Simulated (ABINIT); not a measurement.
# CoPd (R-3m) in ABINIT: optical spectrum with PBEsol

Aim: the optical spectrum of CoPd with PBEsol.

All numbers are computed with ABINIT 10.8.3 (patched build); they aren't measurements. Logs are shortened: lines on timing, memory, paths and dates and some standing lists are left out, and cuts for length are marked. The log counts tension as positive stress, the text compression.

## 1. The structure

The structure is trigonal, space group R-3m (No. 166). Conventional cell: a = 2.692 Å, b = 2.692 Å, c = 12.882 Å, α = 90.00°, β = 90.00°, γ = 120.00°. Pd (site symmetry -3m) is surrounded by 6 Co at 2.65 Å and 6 Pd at 2.69 Å. Around Co (site symmetry -3m) lie 6 Pd at 2.65 Å and 6 Co at 2.69 Å.

The cell comes from a database or a generator and needn't be the stable form of this composition.

## 2. Optical spectrum, PBEsol, collinear spin, ferromagnetic start

run.abi

```
# Datasets
ndtset 3

# Pseudopotentials
pp_dirpath "./"
pseudos "Pd.upf, Co.upf"

# Structure
acell 3*1.0 Angstrom
rprim
     1.3459330638     0.7770748167     4.2939193827
    -1.3459330638     0.7770748167     4.2939193827
     0.0000000000    -1.5541496334     4.2939193827
ntypat 2
znucl 46 27
natom 2
typat 1 2
xred
            1/2            1/2            1/2
            0.0            0.0            0.0

# Plane-wave basis
ecut 42.0

# k points
ngkpt 12 12 12
nshiftk 1
shiftk 0.0 0.0 0.0
istwfk *1

# Exchange and correlation
ixc -116133

# Bands and occupations
occopt 6
tsmear 0.00734986

# Spin
nsppol 2
spinat
     0.0000000000     0.0000000000     0.0000000000
     0.0000000000     0.0000000000     2.0000000000

# SCF cycle
nstep 80

# Output
iomode 3
prteig 0
prtebands 0

# Dataset 1: ground state
nband1 22
tolvrs1 1.0e-12
prtden1 1
prtwf1 0
kptopt1 1

# Dataset 2: empty bands at fixed density
iscf2 -3
getden2 1
nband2 30
nbdbuf2 4
tolwfr2 1.0e-12
nstep2 120
prtden2 0
kptopt2 1

# Dataset 3: wave functions and velocity matrix elements in the full zone
optdriver3 8
wfk_task3 "wfk_optics_fullbz"
getwfk3 2
nband3 26
kptopt3 1
prtevk3 1
inclvkb3 2
```

optic.abi

```
&FILES
 ddkfile_1 = 'runo_DS3_1_EVK.nc',
 ddkfile_2 = 'runo_DS3_2_EVK.nc',
 ddkfile_3 = 'runo_DS3_3_EVK.nc',
 wfkfile = 'runo_DS3_WFK.nc'
/
&PARAMETERS
 broadening = 0.001837,
 domega = 0.002,
 maxomega = 0.8,
 scissor = 0.000000,
 tolerance = 0.002
/
&COMPUTATIONS
 num_lin_comp = 2,
 lin_comp = 11,33,
 num_nonlin_comp = 0
/
```

Potentials or basis: PseudoDojo NC SR PBEsol v0.4.1 standard.

Launch:

```sh
mpirun --bind-to none -np 4 abinit run.abi > log 2>&1
optic optic.abi > optic.log 2>&1
```

run.abo:

```text
.Version 10.8.3 of ABINIT
 DATASET    1 : space group R-3 m (#166); Bravais hR (rhombohedral)
================================================================================
 Values of the parameters that define the memory need for DATASET  1.
     intxc =       0    ionmov =       0      iscf =       7    lmnmax =       6
     lnmax =       6     mgfft =      54  mpssoang =       3    mqgrid =    3001
     natom =       2  nloc_mem =       1    nspden =       2   nspinor =       1
    nsppol =       2      nsym =      12    n1xccc =    2501    ntypat =       2
    occopt =       6   xclevel =       2
       mpw =        2399          nfft =      157464          nkpt =         189
================================================================================
================================================================================
[... 13 lines left out ...]
 DATASET    3 : space group R-3 m (#166); Bravais hR (rhombohedral)
================================================================================
 Values of the parameters that define the memory need for DATASET  3.
     intxc =       0    ionmov =       0      iscf =       7    lmnmax =       6
     lnmax =       6     mgfft =      54  mpssoang =       3    mqgrid =    3001
     natom =       2  nloc_mem =       1    nspden =       2   nspinor =       1
    nsppol =       2      nsym =      12    n1xccc =    2501    ntypat =       2
    occopt =       6   xclevel =       2
       mpw =        2399          nfft =      157464          nkpt =         189
================================================================================
================================================================================

--------------------------------------------------------------------------------
------------- Echo of variables that govern the present computation ------------
--------------------------------------------------------------------------------
 -outvars: echo values of preprocessed input variables --------
            acell      1.8897261259E+00  1.8897261259E+00  1.8897261259E+00 Bohr
              amu      1.06420000E+02  5.89332000E+01
             ecut      4.20000000E+01 Hartree
           getden1          0
           getden2          1
           getden3          0
           getwfk1          0
           getwfk2          0
           getwfk3          2
             iscf1          7
             iscf2         -3
             iscf3          7
                       outvar_i_n : Printing only first  50 k-points.
              ixc     -116133
           jdtset        1    2    3
                       outvar_i_n : Printing only first  50 k-points.
         kptrlatt       12    0    0      0   12    0      0    0   12
          kptrlen      6.10426770E+01
            natom           2
            nband1         22
            nband2         30
            nband3         26
           nbdbuf1          0
           nbdbuf2          4
           nbdbuf3          0
           ndtset           3
            ngfft          54      54      54
             nkpt         189
           nspden           2
           nsppol           2
            nstep1         80
            nstep2        120
            nstep3         80
             nsym          12
           ntypat           2
                       prtocc : prtvol=0, do not print more k-points.
                       1.000000  1.000000  1.000000  1.000000  1.000000  1.000000
                       1.000000  1.000000  1.000000  1.000000  1.000000  1.000000
                       1.000000  1.000000  1.000000  1.000000  1.000000  1.000000
                       0.000000  0.000000  0.000000  0.000000
                       1.000000  1.000000  1.000000  1.000000  1.000000  1.000000
                       1.000000  1.000000  1.000000  1.000000  1.000000  1.000000
                       1.000000  1.000000  1.000000  1.000000  1.000000  1.000000
                       0.000000  0.000000  0.000000  0.000000
                       1.000000  1.000000  1.000000  1.000000  1.000000  1.000000
                       1.000000  1.000000  1.000000  1.000000  1.000000  1.000000
                       1.000000  1.000000  1.000000  1.000000  1.000000  1.000000
                       0.000000  0.000000  0.000000  0.000000
                       1.000000  1.000000  1.000000  1.000000  1.000000  1.000000
                       1.000000  1.000000  1.000000  1.000000  1.000000  1.000000
                       1.000000  1.000000  1.000000  1.000000  1.000000  1.000000
                       0.000000  0.000000  0.000000  0.000000
[... 674 lines left out ...]
                       1.000000  1.000000  1.000000  1.000000  1.000000  1.000000
                       1.000000  1.000000  1.000000  1.000000  1.000000  1.000000
                       0.000000  0.000000  0.000000  0.000000  0.000000  0.000000
[... 340 lines left out ...]
 Radius=ratsph(iatom), smearing ratsm=  0.0000. Diff(up-dn)=approximate z local magnetic moment.
    Atom    Radius    up_density   dn_density  Total(up+dn)  Diff(up-dn)
    1 Pd   2.00000     7.777106     7.466170     15.243276     0.310936
    2 Co   2.00000     8.531277     6.567399     15.098675     1.963878
 ------------------------------------------------------------------------------------------------------------
  Sum:                16.308383    14.033568     30.341951     2.274815
 Total magnetization (from the atomic spheres):                2.274815
 Total magnetization (exact up - dn):                          2.186652

================================================================================

 ----iterations are completed or convergence reached----

 Mean square residual over all n,k,spin=   44.000E-14; max=  99.960E-14
 reduced coordinates (array xred) for    2 atoms
       0.500000000000      0.500000000000      0.500000000000
       0.000000000000      0.000000000000      0.000000000000

 cartesian coordinates (angstrom) at end:
    1      0.00000000000000     0.00000000000000     6.44087907405000
    2      0.00000000000000     0.00000000000000     0.00000000000000
 length scales=  1.889726125908  1.889726125908  1.889726125908 bohr
              =  1.000000000000  1.000000000000  1.000000000000 angstroms
 Eigenvalues (hartree) for nkpt= 189  k points, SPIN UP:
 kpt#   1, nband= 30, wtk=  0.00058, kpt=  0.0000  0.0000  0.0000 (reduced coord)
  -3.08675   -2.67787   -1.74696   -1.74023   -1.74023   -1.42196   -1.41027   -1.41027
   0.13635    0.22756    0.30823    0.30823    0.32815    0.32815    0.32979    0.36815
   0.36815    0.40356    0.40356    0.44377    0.66444    1.06891    1.14101    1.18542
   1.18542    1.30335    1.30335    1.32728    1.34204    1.34204
      occupation numbers for kpt#   1
   1.00000    1.00000    1.00000    1.00000    1.00000    1.00000    1.00000    1.00000
   1.00000    1.00000    1.00000    1.00000    1.00000    1.00000    1.00000    1.00000
   1.00000    1.00000    1.00000   -0.03545    0.00000    0.00000    0.00000    0.00000
   0.00000    0.00000    0.00000    0.00000    0.00000    0.00000
 prteigrs : prtvol=0 or 1, do not print more k-points.

 Eigenvalues (hartree) for nkpt= 189  k points, SPIN DOWN:
 kpt#   1, nband= 30, wtk=  0.00058, kpt=  0.0000  0.0000  0.0000 (reduced coord)
  -3.01466   -2.66782   -1.66929   -1.66475   -1.66475   -1.40997   -1.40087   -1.40087
   0.13707    0.23888    0.32101    0.32101    0.36651    0.36651    0.38283    0.42616
   0.42616    0.44385    0.46081    0.46081    0.68521    1.06637    1.13485    1.19525
   1.19525    1.30135    1.30135    1.32585    1.35199    1.35199
      occupation numbers for kpt#   1
   1.00000    1.00000    1.00000    1.00000    1.00000    1.00000    1.00000    1.00000
   1.00000    1.00000    1.00000    1.00000    1.00000    1.00000    1.00000    1.03483
   1.03483   -0.03540   -0.00000   -0.00000    0.00000    0.00000    0.00000    0.00000
   0.00000    0.00000    0.00000    0.00000    0.00000    0.00000
 prteigrs : prtvol=0 or 1, do not print more k-points.

--- !EnergyTerms
iteration_state     : {dtset: 2, }
comment             : Components of total free energy in Hartree
kinetic             :  1.13137083762347E+02
hartree             :  6.58255836651505E+01
xc                  : -4.82705829855886E+01
Ewald energy        : -1.96760993022742E+02
psp_core            :  8.65489417627447E+00
local_psp           : -2.12361041784066E+02
non_local_psp       : -1.79051429193273E+01
internal            : -2.87680199107952E+02
'-kT*entropy'       : -8.00885381690523E-06
total_energy        : -2.87680207116805E+02
...

--- !EnergyTermsDC
iteration_state     : {dtset: 2, }
comment             : '"Double-counting" decomposition of free energy'
band_energy         : -2.38533504328025E+01
Ewald energy        : -1.96760993022742E+02
psp_core            :  8.65489417627447E+00
xc_dc               : -7.57207498570844E+01
internal            : -2.87680199136354E+02
'-kT*entropy'       : -8.00885381690523E-06
total_energy_dc     : -2.87680207145208E+02
...

================================================================================
== DATASET  3 ==================================================================

--- !DatasetInfo
iteration_state: {dtset: 3, }
dimensions: {natom: 2, nkpt: 189, mband: 26, nsppol: 2, nspinor: 1, nspden: 2, mpw: 2399, }
cutoff_energies: {ecut:  42.0, pawecutdg:  -1.0, }
electrons: {nelect:   3.50000000E+01, charge:   0.00000000E+00, occopt:   6.00000000E+00, tsmear:   7.34986000E-03, }
meta: {optdriver: 8, wfk_task: 7, }
...

 mkfilename : getwfk/=0, take file _WFK from output of DATASET   2.

--------------------------------------------------------------------------------

 Computation of velocity matrix elements (DDK)

 Parameters extracted from the Abinit header:
    ecut:     42.0
    nkpt:    1728
    mband:   30
    nsppol:  2
    nspinor: 1
    useylm:  0
    inclvkb: 2
    bmin: 1, bmax: 30
    Computing diagonal and off-diagonal matrix elements
    Between band index bmin: 1, bmax: 30

== END DATASET(S) ==============================================================
================================================================================

 -outvars: echo values of variables after computation  --------
            acell      1.8897261259E+00  1.8897261259E+00  1.8897261259E+00 Bohr
           etotal1    -2.8768020715E+02
           etotal2    -2.8768020715E+02
           etotal3     0.0000000000E+00
            fcart1    -0.0000000000E+00 -0.0000000000E+00 -0.0000000000E+00
                      -0.0000000000E+00 -0.0000000000E+00 -0.0000000000E+00
            fcart3     0.0000000000E+00  0.0000000000E+00  0.0000000000E+00
                       0.0000000000E+00  0.0000000000E+00  0.0000000000E+00
            rprim      1.3459330638E+00  7.7707481670E-01  4.2939193827E+00
                      -1.3459330638E+00  7.7707481670E-01  4.2939193827E+00
                       0.0000000000E+00 -1.5541496334E+00  4.2939193827E+00
           strten1     4.0937267587E-04  4.0937267539E-04  3.6898657623E-04
                       0.0000000000E+00  0.0000000000E+00  0.0000000000E+00
           strten3     0.0000000000E+00  0.0000000000E+00  0.0000000000E+00
                       0.0000000000E+00  0.0000000000E+00  0.0000000000E+00
           xangst      0.0000000000E+00  0.0000000000E+00  6.4408790740E+00
                       0.0000000000E+00  0.0000000000E+00  0.0000000000E+00
             xred      5.0000000000E-01  5.0000000000E-01  5.0000000000E-01
                       0.0000000000E+00  0.0000000000E+00  0.0000000000E+00
 Calculation completed.
```

Wall time 19 min (4 MPI ranks of Arm Neoverse V1, shared host); peak memory 6.3 GiB.

What came out:

| Item | Value |
| --- | --- |
| Free energy | -7828.1772 eV |
| Pressure | -11.6 GPa |
| Band gap on the k mesh | none (metal or under the smearing width) |
| Net moment | 2.19 μB per cell |
| Site moments | Pd +0.31; Co +1.96 μB |

Dielectric function (mean over the directions given):
| energy (eV) | real part | imaginary part |
| --- | --- | --- |
| 0.33 | 75.62 | 69.35 |
| 1.31 | -0.47 | 34.08 |
| 2.29 | -3.89 | 18.11 |
| 3.37 | -1.86 | 9.83 |
| 4.35 | -1.38 | 5.93 |
| 5.44 | -0.96 | 4.34 |
| 6.42 | -0.30 | 3.17 |
| 7.51 | 0.21 | 2.29 |
| 8.49 | 0.29 | 2.64 |
| 9.58 | 0.19 | 1.97 |
| 10.56 | 0.73 | 2.08 |
| 11.65 | 0.73 | 2.04 |
| 12.63 | 0.82 | 2.02 |
| 13.71 | 0.97 | 1.96 |
| 14.69 | 0.75 | 2.21 |
| 15.78 | 0.54 | 2.10 |
| 16.76 | 0.53 | 1.62 |
| 17.85 | 0.53 | 1.63 |
| 18.83 | 0.68 | 1.50 |
| 19.92 | 0.73 | 1.64 |

Caveat: the intraband (Drude) term is left out; spectra need much finer meshes, so this one isn't converged; independent-particle spectra lack excitons.
